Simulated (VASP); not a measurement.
Wanted: the native input for a VASP 6.6.1 run.

* Task: relaxation of cell and atoms
* Functional: PBE
* Dispersion: D3(BJ)
* Potentials or basis: VASP PAW PBE potentials, release 64 (Se, Pt)
* Cutoff: 600 eV
* k mesh: 9 × 9 × 1
* Occupations: gaussian, width 0.03 eV
* Spin: no spin polarisation
* Further INCAR settings: ALGO = Normal; EDIFF = 1e-06; IBRION = 2; EDIFFG = -0.01; NSW = 90; ISIF = 3

The structure of PtSe2 lies in POSCAR:

```
PtSe2
1.0
    3.7240000000      0.0000000000      0.0000000000
   -1.8620000000      3.2250786000      0.0000000000
    0.0000000000      0.0000000000     35.7170000000
Se Pt
8 4
Direct
    0.6666666700      0.3333333300      0.2519808500
    0.3333333300      0.6666666700      0.3228434600
    0.6666666700      0.3333333300      0.3937060800
    0.3333333300      0.6666666700      0.4645686900
    0.6666666700      0.3333333300      0.5354313100
    0.3333333300      0.6666666700      0.6062939200
    0.6666666700      0.3333333300      0.6771565400
    0.3333333300      0.6666666700      0.7480191500
    0.0000000000      0.0000000000      0.2874121600
    0.0000000000      0.0000000000      0.4291373900
    0.0000000000      0.0000000000      0.5708626100
    0.0000000000      0.0000000000      0.7125878400
```

These files were run (other wordings do the same):

INCAR

```
  PREC = Accurate
  ENCUT = 600
  EDIFF = 1E-6
  ISMEAR = 0
  SIGMA = 0.03
  LREAL = F
  LASPH = T
  NELM = 80
  ALGO = Normal
  ISIF = 3
  LWAVE = F
  LCHARG = F
  GGA = PE
  IVDW = 12
  IBRION = 2
  NSW = 90
  EDIFFG = -0.01
  LATTICE_CONSTRAINTS = .TRUE. .TRUE. .FALSE.
  KPAR = 4
```

KPOINTS

```
regular mesh
0
Gamma
  9 9 1
```

Potentials or basis: VASP PAW PBE potentials, release 64 (Se, Pt).

The run is started by

```sh
$ cat potpaw_PBE.64/Se/POTCAR potpaw_PBE.64/Pt/POTCAR > POTCAR
$ mpirun -np 4 vasp_std > vasp.out
```

It gave:

```json
{"Relaxed volume": "36.24 Å³/atom", "Relaxed cell": "a = 3.750 Å, b = 3.750 Å, c = 35.717 Å, α = 90.00°, β = 90.00°, γ = 120.00°", "Space group after relaxing (to 0.05 Å)": "P-3m1 (No. 164)", "Energy gained by relaxing": "12.3 meV/atom", "Ionic steps": "47", "Largest force after relaxing": "0.010 eV/Å", "Band gap on the k mesh": "none (metal or under the smearing width)", "Dispersion energy per atom": "-0.435 eV"}
```

It took 30 min on 4 MPI ranks on Intel(R) Xeon(R) 6975P-C (Granite Rapids) (shared host), peak memory 0.81 GiB a rank.
